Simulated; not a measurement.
**HgF2 (database structure): how the settings move a single-point run**

Aim: see which settings change the result for HgF2 (database structure), by how much, and at what cost.

Computed with an electronic-structure code (reference: DFT r2SCAN, plane waves, PAW, scalar-relativistic, no spin polarisation, unless a step's input says otherwise).

### Step 1. Starting point

Symmetry: Fm-3m, No. 225, cubic system. The conventional cell has a = 5.541 Å, b = 5.541 Å, c = 5.541 Å, α = 90.00°, β = 90.00°, γ = 90.00°. Hg (site symmetry m-3m) has 8 F at 2.40 Å as nearest neighbours. Around F (site symmetry -43m) lie 4 Hg at 2.40 Å.

Structure file:

```cif
data_structure
_symmetry_space_group_name_H-M 'Fm-3m'
_symmetry_Int_Tables_number 225
_cell_length_a 5.5409
_cell_length_b 5.5409
_cell_length_c 5.5409
_cell_angle_alpha 90.000
_cell_angle_beta 90.000
_cell_angle_gamma 90.000
_cell_volume 170.11
loop_
_atom_site_label
_atom_site_type_symbol
_atom_site_symmetry_multiplicity
_atom_site_Wyckoff_symbol
_atom_site_fract_x
_atom_site_fract_y
_atom_site_fract_z
_atom_site_occupancy
Hg1 Hg 4 a 0.00000 0.00000 0.00000 1
F1 F 8 c 0.25000 0.75000 0.75000 1
```

### Step 2. The reference run

input.yaml reads:

```yaml
crystal:
  lattice:
    - [0.0, 2.770447, 2.770447]
    - [2.770447, 0.0, 2.770447]
    - [2.770447, 2.770447, 0.0]
  atoms:
    - { symbol: Hg, position: [0.0, 0.0, 0.0] }
    - { symbol: F, position: [0.25, 0.25, 0.25] }
    - { symbol: F, position: [0.75, 0.75, 0.75] }
  symmetry: { tolerance: 0.0003 }
kpoints:
  mp_grid: { grid: [6, 6, 6], shift: [0, 0, 0] }
magnetization:
  spin_polarized: false
scf:
  occupations: { method: fermi_dirac }
hamiltonian:
  pseudopotentials: { kind: paw }
  xc: r2scan
basis:
  ecutwfc: 500
output:
  forces: true
  stress: true
  eigenvalues: true
```

Started as:

```bash
$ dft run input.yaml --threads 1 --pin off --max-ram 2560MiB --backend cpu --events-out ev --progress --plain --runs-dir out
```

Log:

```text
Warning: RAYON_NUM_THREADS=1 ignored (pool sized by the plan → 1); use --threads N
Engine: dft, aarch64-unknown-linux-gnu
Pseudopotentials: kind: paw
Pseudopotential: Hg, paw, valence charge 20, recommended cutoff 500 eV (meta_gga), Hg.paw
Pseudopotential: F, paw, valence charge 7, recommended cutoff 500 eV (meta_gga), F.paw
Functional definition: r2SCAN
  parameter k0 = 0.174
  parameter k1 = 0.065
  parameter a1 = 4.9479
  exchange = r2scan_x(k0 = k0, k1 = k1, a1 = a1)
  correlation = r2scan_c
Crystal: 3 atoms, lattice volume = 42.528 Å³
Basis set: ecut = 500 eV, 1067 PW (Γ), exchange–correlation on 120×120×120 points (64 copies of the dense FFT grid, shifted against one another)
Bands: 21, of which v1, the nominal top of the filled ones, is band 17 counted from 1 (16 counted from 0)
Symmetry: 48 space group operations
Space group: Fm-3m (ITA 225), of the structure as read, at distance tolerance 1.0e-3 Å
k-points: 16 of 216
Non-local potential: Hg, projectors of the file, l = 0: 3, l = 1: 2, l = 2: 2, l = 3: 1
Non-local potential: F, projectors of the file, l = 0: 2, l = 1: 2, l = 2: 1
PAW form: soft (Blöchl's): semilocal exchange-correlation on the pseudo side does not see the compensation charge
PAW frozen core: Hg, regenerated for the run's functional (the file was generated under x = pbe(κ = 0.804, μ = 0.2195149727645171), c = pbe(β = 0.06672455060314922))
PAW frozen core: F, regenerated for the run's functional (the file was generated under x = pbe(κ = 0.804, μ = 0.2195149727645171), c = pbe(β = 0.06672455060314922))
PAW one-centre angular grid: Hg, 590 points (default); XC on 160 Gauss nodes
PAW one-centre angular grid: F, 302 points (default); XC on 160 Gauss nodes
Initial density: superposition of atomic densities (neutral atoms: chi_scale 0, normalization atom), corrected by the library's trained network
Initial wavefunctions: pseudopotential atomic-orbital guess
Functional: x = r2scan, c = r2scan; τ floored in thin density (d = 2e-4 eV/Å³)
SCF iter   1: F=—  HF=-15446.352703 eV  |F-HF|=—  |Δ(HF+E_count)|=         —  Δρ=1.32e-2  dr2=5.36e-2  dr2_τ=1.17e-1  ethr=1.77e-3  ⟨swp⟩=5.4  Hψ=1356  notcnv=0
preconditioner: auto → none  [insulator: Δε(μ)=1.605 eV  Ē_g=16.049 eV  σ=0.100 eV  W_gap=1.00  n_scr=14 (ndim 8)  ℏωp=29.0 eV  f_vac=0.138  D(μ)=0.00/eV (n_scr^D=0)  ε∞_Penn≈4.3]
SCF iter   2: F=—  HF=-15446.375333 eV  |F-HF|=—  |Δ(HF+E_count)|=   2.26e-2  Δρ=7.74e-3  dr2=8.78e-3  dr2_τ=2.67e-3  ethr=1.58e-4  ⟨swp⟩=2.0  Hψ=736  notcnv=0
SCF iter   3: F=—  HF=-15446.374068 eV  |F-HF|=—  |Δ(HF+E_count)|=   1.26e-3  Δρ=2.92e-3  dr2=1.65e-3  dr2_τ=4.03e-4  ethr=2.58e-5  ⟨swp⟩=2.0  Hψ=560  notcnv=0
SCF iter   4: F=—  HF=-15446.373996 eV  |F-HF|=—  |Δ(HF+E_count)|=   7.26e-5  Δρ=1.09e-3  dr2=2.22e-4  dr2_τ=4.26e-5  ethr=4.84e-6  ⟨swp⟩=2.1  Hψ=414  notcnv=0
SCF iter   5: F=—  HF=-15446.373977 eV  |F-HF|=—  |Δ(HF+E_count)|=   1.91e-5  Δρ=1.68e-4  dr2=4.86e-6  dr2_τ=1.22e-6  ethr=6.51e-7  ⟨swp⟩=3.0  Hψ=638  notcnv=0
SCF iter   6: F=—  HF=-15446.373978 eV  |F-HF|=—  |Δ(HF+E_count)|=   1.58e-6  Δρ=3.27e-5  dr2=3.37e-7  dr2_τ=3.20e-8  ethr=1.43e-8  ⟨swp⟩=2.7  Hψ=592  notcnv=0
SCF iter   7: F=-15446.373978 eV  HF=-15446.373978 eV  |F-HF|=9.04e-10  |Δ(HF+E_count)|=   3.51e-8  Δρ=3.11e-6  dr2=2.76e-9  dr2_τ=2.50e-10  ethr=2.94e-10  ⟨swp⟩=5.0  Hψ=1354  notcnv=0
SCF 1 converged in 7 iterations: F = -15446.373978 eV  dr2 = 2.76e-9
SCF converged after 7 iterations
Free energy (F): -15446.373978 eV
Harris-Foulkes:  -15446.373978 eV  (|F-HF|=9.04e-10)
Internal energy: -15446.373903 eV  (E = F + TS)
E sigma→0 (E₀):  -15446.373940 eV
Entropy (-TS):   -0.000076 eV (-0.025 meV/atom)
Fermi energy:    7.381867 eV
--- Per-component energies (eV) ---
  E_band       = -521.253725
  E_kinetic    = 1016.025880
  E_local      = -3829.842417  (includes V_loc(G=0)·N_el)
  E_nonlocal   = 225.693396
  E_hartree    = 1572.531940
  E_xc         = -363.402962
  E_vxc        = -516.032600  (∫ρ·V_xc dr)
  E_paw        = -10378.000326  (= ΣΔE_a)
  E_vpaw       = -597.934074  (= ΣTr[D̂ρ^β])
  E_aug_tail   = 0.002229  (compensation charges beyond the density's cutoff)
  E_vtau       = 35.771712  (kinetic-family band-sum trace: ∫τ·v_τ [+ j·A + Jᵃ·Aᵃ] dr)
  E_ewald      = -3689.169932
  E_core_change = -0.211711  (= ΣΔE_core)
  E_smearing   = -0.000076  (= −TS)
  E_closure    = 0.000000  (closes the sum)
  Σ components = -15446.373978   (vs F -15446.373978, Δ=0.00e0)
--- Forces (eV/Å), atoms counted from 1 ---
  atom   1  Hg    -0.00000000     0.00000000     0.00000000
  atom   2  F      0.00000000     0.00000000    -0.00000000
  atom   3  F      0.00000000     0.00000000     0.00000000
  max |Σ_I F_I| component: 1.39e-17 eV/Å
--- Stress (GPa, compression-positive) ---
        0.366496       0.000000      -0.000000
       -0.000000       0.366496       0.000000
       -0.000000       0.000000       0.366496
  P = ⅓ Tr σ = 0.3665 GPa (3.665 kbar)
--- Band table (eV; the first three rows and the last of 16) ---
  k-point 0: bands = ["-106.8825", "-54.8274", "-54.8274", "-54.8274", "-15.8022", "-14.9278", "1.2396", "1.2396", "1.2396", "3.1242", "3.1242", "4.9369", "4.9369", "4.9369", "6.4269", "6.4269", "6.4269", "7.9233", "19.1215", "19.1215", "19.1215"]
  k-point 1: bands = ["-106.8825", "-54.8280", "-54.8275", "-54.8275", "-15.7301", "-14.9873", "1.3621", "1.3621", "1.5679", "3.0518", "3.0518", "4.1956", "4.8769", "4.8769", "6.0427", "6.3600", "6.3600", "8.9607", "17.5268", "19.5049", "19.5049"]
  k-point 2: bands = ["-106.8825", "-54.8291", "-54.8277", "-54.8277", "-15.5518", "-15.1373", "1.5956", "1.5956", "2.4422", "3.0548", "3.0548", "3.2906", "4.5346", "4.5346", "4.9802", "6.3148", "6.3148", "10.7114", "15.9105", "20.3558", "20.3558"]
  k-point 15: bands = ["-106.8825", "-54.8294", "-54.8286", "-54.8283", "-15.3671", "-15.2693", "1.4852", "2.3324", "2.5891", "2.6269", "2.8206", "3.4608", "4.1776", "4.3016", "5.2770", "5.5480", "6.2775", "12.3381", "16.9478", "17.7865", "19.0630"]
```

Wall time 2.2 s (1 thread of Arm Neoverse V2, shared host); peak memory 0.39 GiB.

### Step 3. Changed: occupations.method tetrahedron_uncorrected, pseudopotentials.kind nc

input.yaml: that of step 2 with these lines changed.

```diff
@@ -15,5 +15,5 @@
 scf:
-  occupations: { method: fermi_dirac }
+  occupations: { method: tetrahedron_uncorrected }
 hamiltonian:
-  pseudopotentials: { kind: paw }
+  pseudopotentials: { kind: nc }
   xc: r2scan
```

Started as:

```bash
$ dft run input.yaml --threads 1 --pin off --max-ram 2560MiB --backend cpu --events-out ev --progress --plain --runs-dir out
```

Log:

```text
Warning: basis.ecutwfc = 500 eV is below the records' recommended 1250 eV, and the density's cutoff is lower with it unless basis.ecutrho_ratio is high enough to keep the records' density cutoff: compare with a run at a higher cutoff
Warning: RAYON_NUM_THREADS=1 ignored (pool sized by the plan → 1); use --threads N
[... 1 set-up line as earlier in the session ...]
Pseudopotentials: kind: nc
Pseudopotential: Hg, nc, valence charge 20, recommended cutoff 979.61 eV (normal), Hg.nc.paw
Pseudopotential: F, nc, valence charge 7, recommended cutoff 1250 eV (normal), F.nc.paw
[... 6 set-up lines as earlier in the session ...]
Crystal: 3 atoms, lattice volume = 42.528 Å³
Basis set: ecut = 500 eV, 1067 PW (Γ), exchange–correlation on 120×120×120 points (64 copies of the dense FFT grid, shifted against one another)
Bands: 21, of which v1, the nominal top of the filled ones, is band 17 counted from 1 (16 counted from 0)
[... 2 set-up lines as earlier in the session ...]
k-points: 16 of 216
Non-local potential: Hg, projectors of the file, l = 0: 2, l = 1: 2, l = 2: 2, l = 3: 2
[... 1 set-up line as earlier in the session ...]
Initial density: superposition of atomic densities (chi_scale 0.1, normalization cell, long waves kept (reshape's long-wave potential 0.01 eV rms))
[... 2 set-up lines as earlier in the session ...]
SCF iter   1: F=—  HF=-5906.716842 eV  |F-HF|=—  |Δ(HF+E_count)|=         —  Δρ=3.18e-1  dr2=2.73e1  dr2_τ=7.30e1  ethr=3.10e-3  ⟨swp⟩=6.0  Hψ=1818  notcnv=0
preconditioner: auto → Kerker (q_TF=auto, 2.628 Å⁻¹)  [metal: no gap  n_scr=14 (ndim 8)  ℏωp=29.0 eV  f_vac=0.119]
SCF iter   2: F=—  HF=-5899.667423 eV  |F-HF|=—  |Δ(HF+E_count)|=    7.05e0  Δρ=9.06e-2  dr2=1.76e0  dr2_τ=6.17e0  ethr=3.10e-3  ⟨swp⟩=3.3  Hψ=922  notcnv=0
preconditioner: auto → none  [insulator: Δε(μ)=0.807 eV  Ē_g=16.492 eV  n_scr=14 (ndim 8)  ℏωp=29.0 eV  f_vac=0.114  ε∞_Penn≈4.1]
SCF iter   3: F=—  HF=-5899.355483 eV  |F-HF|=—  |Δ(HF+E_count)|=   3.12e-1  Δρ=3.00e-2  dr2=6.50e-2  dr2_τ=4.56e-1  ethr=3.10e-3  ⟨swp⟩=3.1  Hψ=763  notcnv=0
SCF iter   4: F=—  HF=-5899.367028 eV  |F-HF|=—  |Δ(HF+E_count)|=   1.15e-2  Δρ=1.04e-2  dr2=7.51e-3  dr2_τ=2.56e-2  ethr=1.91e-4  ⟨swp⟩=2.0  Hψ=799  notcnv=0
SCF iter   5: F=—  HF=-5899.370250 eV  |F-HF|=—  |Δ(HF+E_count)|=   3.22e-3  Δρ=1.07e-3  dr2=6.66e-5  dr2_τ=2.69e-4  ethr=2.21e-5  ⟨swp⟩=2.3  Hψ=564  notcnv=0
SCF iter   6: F=—  HF=-5899.370302 eV  |F-HF|=—  |Δ(HF+E_count)|=   5.14e-5  Δρ=9.35e-5  dr2=4.58e-6  dr2_τ=1.94e-6  ethr=1.96e-7  ⟨swp⟩=2.1  Hψ=674  notcnv=0
SCF iter   7: F=—  HF=-5899.370301 eV  |F-HF|=—  |Δ(HF+E_count)|=   1.29e-6  Δρ=2.24e-5  dr2=1.93e-7  dr2_τ=6.45e-8  ethr=1.35e-8  ⟨swp⟩=2.0  Hψ=512  notcnv=0
SCF iter   8: F=-5899.370300 eV  HF=-5899.370300 eV  |F-HF|=1.63e-9  |Δ(HF+E_count)|=   2.80e-8  Δρ=2.99e-6  dr2=3.04e-9  dr2_τ=1.87e-9  ethr=2.94e-10  ⟨swp⟩=4.2  Hψ=1196  notcnv=0
SCF 1 converged in 8 iterations: F = -5899.370300 eV  dr2 = 3.04e-9
SCF converged after 8 iterations
Free energy (F): -5899.370300 eV
Harris-Foulkes:  -5899.370300 eV  (|F-HF|=1.63e-9)
Internal energy: -5899.370300 eV  (E = F + TS)
E sigma→0 (E₀):  -5899.370300 eV
Fermi energy:    6.684828 eV
--- Per-component energies (eV) ---
  E_band       = -525.042762
  E_kinetic    = 2129.811495
  E_local      = -4740.474589  (includes V_loc(G=0)·N_el)
  E_nonlocal   = -6.956018
  E_hartree    = 1513.211839
  E_xc         = -1105.793096
  E_vxc        = -1001.073203  (∫ρ·V_xc dr)
  E_vtau       = 67.225797  (kinetic-family band-sum trace: ∫τ·v_τ [+ j·A + Jᵃ·Aᵃ] dr)
  E_ewald      = -3689.169932
  E_smearing   = -0.000000  (= −TS)
  E_closure    = -0.000000  (closes the sum)
  Σ components = -5899.370300   (vs F -5899.370300, Δ=0.00e0)
--- Forces (eV/Å), atoms counted from 1 ---
  atom   1  Hg    -0.00000000     0.00000000     0.00000000
  atom   2  F      0.00000000    -0.00000000    -0.00000000
  atom   3  F      0.00000000    -0.00000000    -0.00000000
  max |Σ_I F_I| component: 5.49e-18 eV/Å
--- Stress (GPa, compression-positive) ---
        3.856264      -0.000000       0.000000
        0.000000       3.856264      -0.000000
       -0.000000      -0.000000       3.856264
  P = ⅓ Tr σ = 3.8563 GPa (38.563 kbar)
--- Band table (eV; the first three rows and the last of 16) ---
  k-point 0: bands = ["-107.0693", "-54.9981", "-54.9981", "-54.9981", "-17.1696", "-16.4538", "1.2888", "1.2888", "1.2888", "3.3404", "3.3404", "5.2981", "5.2981", "5.2981", "6.6417", "6.6417", "6.6417", "7.9385", "19.2156", "19.2156", "19.2156"]
  k-point 1: bands = ["-107.0699", "-54.9986", "-54.9982", "-54.9982", "-17.1218", "-16.4855", "1.4524", "1.4524", "1.6968", "3.2749", "3.2749", "4.3635", "5.1018", "5.1018", "6.3342", "6.6272", "6.6272", "9.0292", "17.7143", "19.6231", "19.6231"]
  k-point 2: bands = ["-107.0945", "-54.9995", "-54.9983", "-54.9983", "-16.9841", "-16.6283", "1.6601", "1.6601", "2.4939", "3.2319", "3.2319", "3.3572", "4.6248", "4.6248", "5.1489", "6.5680", "6.5680", "10.9098", "16.1184", "20.5375", "20.5375"]
  k-point 15: bands = ["-107.0871", "-54.9997", "-54.9991", "-54.9988", "-16.8187", "-16.7424", "1.5271", "2.4083", "2.6952", "2.7402", "2.9204", "3.6352", "4.3496", "4.4198", "5.4692", "5.7934", "6.6477", "12.6753", "16.9713", "18.0863", "19.2761"]
```

It took 2.2 s on 1 thread of Arm Neoverse V2, shared host; peak memory 0.35 GiB.

A change of potentials puts the total energy on another scale; the pressure goes from 0.4 to 3.9 GPa and the gap on the mesh goes from 1.50 to 1.25 eV. The smearing changed too. The cutoff is far under what these potentials recommend, so these values carry a basis error that can be large.

### Step 4. Changing settings: ecutrho_ratio 12

input.yaml: that of step 2 with these lines changed.

```diff
@@ -21,2 +21,3 @@
   ecutwfc: 500
+  ecutrho_ratio: 12
 output:
```

Started as:

```bash
$ dft run input.yaml --threads 1 --pin off --max-ram 2560MiB --backend cpu --events-out ev --progress --plain --runs-dir out
```

Log:

```text
Warning: RAYON_NUM_THREADS=1 ignored (pool sized by the plan → 1); use --threads N
[... 10 set-up lines as earlier in the session ...]
Crystal: 3 atoms, lattice volume = 42.528 Å³
Basis set: ecut = 500 eV, 1067 PW (Γ), exchange–correlation on 200×200×200 points (64 copies of the dense FFT grid, shifted against one another)
Bands: 21, of which v1, the nominal top of the filled ones, is band 17 counted from 1 (16 counted from 0)
[... 2 set-up lines as earlier in the session ...]
k-points: 16 of 216
[... 10 set-up lines as earlier in the session ...]
SCF iter   1: F=—  HF=-15446.352662 eV  |F-HF|=—  |Δ(HF+E_count)|=         —  Δρ=1.32e-2  dr2=5.36e-2  dr2_τ=1.17e-1  ethr=1.77e-3  ⟨swp⟩=5.4  Hψ=1356  notcnv=0
preconditioner: auto → none  [insulator: Δε(μ)=1.605 eV  Ē_g=16.049 eV  σ=0.100 eV  W_gap=1.00  n_scr=14 (ndim 8)  ℏωp=29.0 eV  f_vac=0.134  D(μ)=0.00/eV (n_scr^D=0)  ε∞_Penn≈4.3]
SCF iter   2: F=—  HF=-15446.375319 eV  |F-HF|=—  |Δ(HF+E_count)|=   2.27e-2  Δρ=7.74e-3  dr2=8.78e-3  dr2_τ=2.68e-3  ethr=1.58e-4  ⟨swp⟩=2.0  Hψ=736  notcnv=0
SCF iter   3: F=—  HF=-15446.374064 eV  |F-HF|=—  |Δ(HF+E_count)|=   1.26e-3  Δρ=2.92e-3  dr2=1.65e-3  dr2_τ=4.06e-4  ethr=2.58e-5  ⟨swp⟩=2.0  Hψ=560  notcnv=0
SCF iter   4: F=—  HF=-15446.373996 eV  |F-HF|=—  |Δ(HF+E_count)|=   6.83e-5  Δρ=1.09e-3  dr2=2.22e-4  dr2_τ=4.29e-5  ethr=4.84e-6  ⟨swp⟩=2.1  Hψ=414  notcnv=0
SCF iter   5: F=—  HF=-15446.373979 eV  |F-HF|=—  |Δ(HF+E_count)|=   1.69e-5  Δρ=1.68e-4  dr2=4.87e-6  dr2_τ=1.22e-6  ethr=6.52e-7  ⟨swp⟩=3.0  Hψ=638  notcnv=0
SCF iter   6: F=—  HF=-15446.373980 eV  |F-HF|=—  |Δ(HF+E_count)|=   1.43e-6  Δρ=3.27e-5  dr2=3.38e-7  dr2_τ=3.21e-8  ethr=1.43e-8  ⟨swp⟩=2.7  Hψ=590  notcnv=0
SCF iter   7: F=-15446.373980 eV  HF=-15446.373980 eV  |F-HF|=9.17e-10  |Δ(HF+E_count)|=   3.49e-8  Δρ=3.13e-6  dr2=2.79e-9  dr2_τ=2.51e-10  ethr=2.94e-10  ⟨swp⟩=5.0  Hψ=1356  notcnv=0
SCF 1 converged in 7 iterations: F = -15446.373980 eV  dr2 = 2.79e-9
SCF converged after 7 iterations
Free energy (F): -15446.373980 eV
Harris-Foulkes:  -15446.373980 eV  (|F-HF|=9.17e-10)
Internal energy: -15446.373905 eV  (E = F + TS)
E sigma→0 (E₀):  -15446.373942 eV
Entropy (-TS):   -0.000076 eV (-0.025 meV/atom)
Fermi energy:    7.381865 eV
--- Per-component energies (eV) ---
  E_band       = -521.253745
  E_kinetic    = 1016.025925
  E_local      = -3829.840128  (includes V_loc(G=0)·N_el)
  E_nonlocal   = 225.693345
  E_hartree    = 1572.531925
  E_xc         = -363.402986
  E_vxc        = -516.032571  (∫ρ·V_xc dr)
  E_paw        = -10378.000319  (= ΣΔE_a)
  E_vpaw       = -597.934067  (= ΣTr[D̂ρ^β])
  E_aug_tail   = -0.000024  (compensation charges beyond the density's cutoff)
  E_vtau       = 35.771668  (kinetic-family band-sum trace: ∫τ·v_τ [+ j·A + Jᵃ·Aᵃ] dr)
  E_ewald      = -3689.169932
  E_core_change = -0.211711  (= ΣΔE_core)
  E_smearing   = -0.000076  (= −TS)
  E_closure    = 0.000000  (closes the sum)
  Σ components = -15446.373980   (vs F -15446.373980, Δ=0.00e0)
--- Forces (eV/Å), atoms counted from 1 ---
  atom   1  Hg    -0.00000000     0.00000000    -0.00000000
  atom   2  F     -0.00000000     0.00000000    -0.00000000
  atom   3  F     -0.00000000     0.00000000     0.00000000
  max |Σ_I F_I| component: 1.85e-17 eV/Å
--- Stress (GPa, compression-positive) ---
        0.366437      -0.000000      -0.000000
       -0.000000       0.366437       0.000000
        0.000000       0.000000       0.366437
  P = ⅓ Tr σ = 0.3664 GPa (3.664 kbar)
--- Band table (eV; the first three rows and the last of 16) ---
  k-point 0: bands = ["-106.8825", "-54.8274", "-54.8274", "-54.8274", "-15.8022", "-14.9278", "1.2396", "1.2396", "1.2396", "3.1242", "3.1242", "4.9369", "4.9369", "4.9369", "6.4269", "6.4269", "6.4269", "7.9233", "19.1215", "19.1215", "19.1215"]
  k-point 1: bands = ["-106.8825", "-54.8280", "-54.8275", "-54.8275", "-15.7301", "-14.9873", "1.3621", "1.3621", "1.5679", "3.0518", "3.0518", "4.1956", "4.8769", "4.8769", "6.0427", "6.3600", "6.3600", "8.9606", "17.5268", "19.5049", "19.5049"]
  k-point 2: bands = ["-106.8825", "-54.8291", "-54.8277", "-54.8277", "-15.5518", "-15.1373", "1.5956", "1.5956", "2.4422", "3.0548", "3.0548", "3.2906", "4.5346", "4.5346", "4.9802", "6.3148", "6.3148", "10.7114", "15.9105", "20.3558", "20.3558"]
  k-point 15: bands = ["-106.8825", "-54.8294", "-54.8286", "-54.8283", "-15.3671", "-15.2693", "1.4852", "2.3324", "2.5891", "2.6269", "2.8206", "3.4608", "4.1776", "4.3016", "5.2770", "5.5480", "6.2775", "12.3381", "16.9478", "17.7865", "19.0630"]
```

Run time: 4.2 s. Hardware: 1 thread of Arm Neoverse V2, shared host; peak memory 0.85 GiB.

Changing the numerical grids leaves the energy as it was (0.0 meV/atom). Cost: 4.2 s against 2.2 s.

(Part 1 of 2 ends here.)
